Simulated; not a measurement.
A plane-wave DFT run (scalar-relativistic PAW potentials unless the input names others): input and command.

```yaml
crystal:
  lattice:
    - [1.8525206355, -7.394182868, 0.0]
    - [1.8525206355, 7.394182868, 0.0]
    - [0.0, 0.0, 3.6791095695]
  atoms:
    - { symbol: Zr, position: [0.8946642229, 0.1053357771, 0.75] }
    - { symbol: Zr, position: [0.1053357771, 0.8946642229, 0.25] }
    - { symbol: Si, position: [0.5530999308, 0.4469000692, 0.75] }
    - { symbol: Si, position: [0.4469000692, 0.5530999308, 0.25] }
    - { symbol: Si, position: [0.2503095479, 0.7496904521, 0.75] }
    - { symbol: Si, position: [0.7496904521, 0.2503095479, 0.25] }
basis:
  ecutwfc: 420
kpoints:
  mp_grid: { grid: [10, 10, 10] }
hamiltonian:
  xc: pbe96
scf:
  occupations: { method: gaussian, width: 0.1 }
  max_iter: 75
output:
  forces: true
  eigenvalues: true
  stress: true
```

```bash
dft run input.yaml --threads 1 --pin off --max-ram 2560MiB --backend cpu --events-out ev --progress --plain --runs-dir out
```

Q: What will the program do with this input?

A: The program refuses it, because of an unknown functional (hamiltonian.xc: "pbe" → "pbe96"). With the sound run's settings it is accepted.

Abridged log:
```
Error: YAML parse error: error: line 18 column 7: hamiltonian.xc: unknown variant `pbe96`, expected one of `lda`, `lda-pw`, `pw92`, `pbe`, `pbesol`, `rpbe`, `revpbe`, `blyp`, `pbe0`, `revpbe0`, `b3lyp`, `b3lyp5`, `hse06`, `wpbeh`, `hiss`, `lc_wpbe`, `cam_b3lyp`, `hf`, `r2scan`, `r2scanh`, `r2scan0`, `r2scan50`
  --> <input>:18:7
   |
16 |   mp_grid: { grid: [10, 10, 10] }
17 | hamiltonian:
18 |   xc: pbe96
   |       ^ hamiltonian.xc: unknown variant `pbe96`, expected one of `lda`, `lda-pw`, `pw92`, `pbe`, `pbesol`, `rpbe`, `revpbe`, `blyp`, `pbe0`, `revpbe0`, `b3lyp`, `b3lyp5`, `hse06`, `wpbeh`, `hiss`, `lc_wpbe`, `cam_b3lyp`, `hf`, `r2scan`, `r2scanh`, `r2scan0`, `r2scan50`
19 | scf:
20 |   occupations: { method: gaussian, width: 0.1 }
   |
```